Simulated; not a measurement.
# Zr₃O

```yaml
crystal:
  lattice:
    - [5.61720, 0.00000, 0.00000]
    - [-2.80860, 4.86464, 0.00000]
    - [0.00000, 0.00000, 5.18500]
  atoms:
    - { symbol: Zr, position: [0.33330, 0.00000, 0.00000] }
    - { symbol: Zr, position: [0.33330, 0.33330, 0.50000] }
    - { symbol: Zr, position: [0.00000, 0.33330, 0.00000] }
    - { symbol: Zr, position: [0.66670, 0.00000, 0.50000] }
    - { symbol: Zr, position: [0.66670, 0.66670, 0.00000] }
    - { symbol: Zr, position: [0.00000, 0.66670, 0.50000] }
    - { symbol: O, position: [0.33333, 0.66667, 0.25000] }
    - { symbol: O, position: [0.66667, 0.33333, 0.75000] }
```

Atoms are numbered in the order listed.

The conventional cell has a = 5.617 Å, b = 5.617 Å, c = 5.185 Å, α = 90.00°, β = 90.00°, γ = 120.00°. Zr (atom 1) is surrounded by 2 O at 2.28 Å. O (atom 7) is surrounded by 6 Zr at 2.28 Å.

The cell is COD entry 1521833, as deposited and not checked against the literature; nothing was relaxed. Its inner coordinates are ideal values, not refined ones.

All numbers are computed: DFT, PBE, all-electron LAPW, scalar-relativistic; DFT, PBE, PAW with the program's default frozen-core files, scalar-relativistic.

For LAPW: a Γ-centred 4×4×4 k mesh, Fermi–Dirac smearing of 0.03 eV, basis error target 1 meV/atom, no spin polarisation; the mesh is coarse along some axis. PAW takes a cutoff of 420 eV at this cell. The runs share mesh, smearing and spin set-up. Values come from LAPW unless marked.

```yaml
Pressure_at_this_cell: 1.89 GPa
Band_gap: "none: bands cross the Fermi level, a metal"
Stress_xx_yy_zz_compression_positive: 1.61, 1.61, 2.46 GPa
Largest_force: 0.498 eV/Å on Zr1
Density_of_states_at_the_Fermi_level_0.2_eV_bin: 3.02 states/eV per cell
Löwdin_charges_with_0.48_e_of_the_cell_spilling_out_of_the_atomic_basis_so_their_sizes_and_signs_hang_on_that_basis: Zr1 0.27, O7 -0.57 e
Bader_charges_from_the_PAW_run: Zr1 +0.49, O7 -1.46 e
Volume_per_atom: 17.71 Å³
```

Time and hardware: of two timed runs behind this (inputs of 8 atoms), the shorter took 48 s of wall time and the longer 2.1 min, on 4 threads (processor not recorded). The program was a development build.
